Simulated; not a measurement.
The same calculation of GaP, space group P6_3mc as a Python script and as an input file (the DFT code, driven from Python).

`run_dfpt.py`
```python
"""Zone-centre and zone-boundary phonons of GaP by linear response."""

from pathlib import Path
import warnings

import dft as az
import numpy as np

warnings.simplefilter("ignore", az.DeckWarning)

vectors = np.array([
    [3.841719, 0.0, 0.0],
    [-1.920859, 3.327026, 0.0],
    [0.0, 0.0, 6.332933],
])
system = (
    az.Lattice.of(vectors)
    .atom("Ga", (2 / 3, 1 / 3, 0.500054))
    .atom("Ga", (1 / 3, 2 / 3, 5.4e-05))
    .atom("P", (2 / 3, 1 / 3, 0.873946))
    .atom("P", (1 / 3, 2 / 3, 0.373946))
)

model = (
    system.calculation()
    .functional("lda")
    .basis(35 * az.Ry)
    .occupations("fixed")  # whole-number filling, right only where there is a gap
    .scf(max_iterations=100)
    .kpoints(6, 6, 4)
    .phonons("dfpt")
)
done = model.run(threads=1, backend="cpu", runs_dir="runs")
ph = done.phonons

print("Gamma modes (1/cm):", " ".join(f"{w:.1f}" for w in ph.gamma_omega_inv_cm))
print("in meV:", " ".join(f"{w * 0.1239842:.2f}" for w in ph.gamma_omega_inv_cm))
```

Output of `python run_dfpt.py`:
```text
Gamma modes (1/cm): 0.0 0.0 0.0 78.0 78.0 225.9 340.5 340.5 348.0 351.6 351.6 358.0
in meV: 0.00 0.00 0.00 9.68 9.68 28.01 42.21 42.21 43.15 43.59 43.59 44.39
```

`input.yaml`:
```yaml
crystal:
  lattice:
    - [3.841719, 0.0, 0.0]
    - [-1.920859, 3.327026, 0.0]
    - [0.0, 0.0, 6.332933]
  atoms:
    - { symbol: Ga, position: [0.6666666666666666, 0.3333333333333333, 0.500054] }
    - { symbol: Ga, position: [0.3333333333333333, 0.6666666666666666, 5.4e-05] }
    - { symbol: P, position: [0.6666666666666666, 0.3333333333333333, 0.873946] }
    - { symbol: P, position: [0.3333333333333333, 0.6666666666666666, 0.373946] }
basis:
  ecutwfc: 476.19925930478996
kpoints:
  mp_grid:
    grid: [6, 6, 4]
hamiltonian:
  xc: lda
scf:
  max_iter: 100
  occupations:
    method: fixed
phonons:
  method: dfpt
```

What to keep in mind:
- These settings explore the input space; cutoff and mesh may be short of convergence.
- The cell isn't relaxed first, so the values belong to this volume.
- No non-analytic term is added, so at the zone centre the longitudinal optical modes of a polar crystal aren't split off.
- This cell is a computed structure, which may not be the phase found in nature.
- The structure is taken as given; imaginary modes can come from an unrelaxed or unstable start.
- The whole script took 57 s on 1 thread of Arm Neoverse V1, on a shared host, peak memory 0.71 GiB.
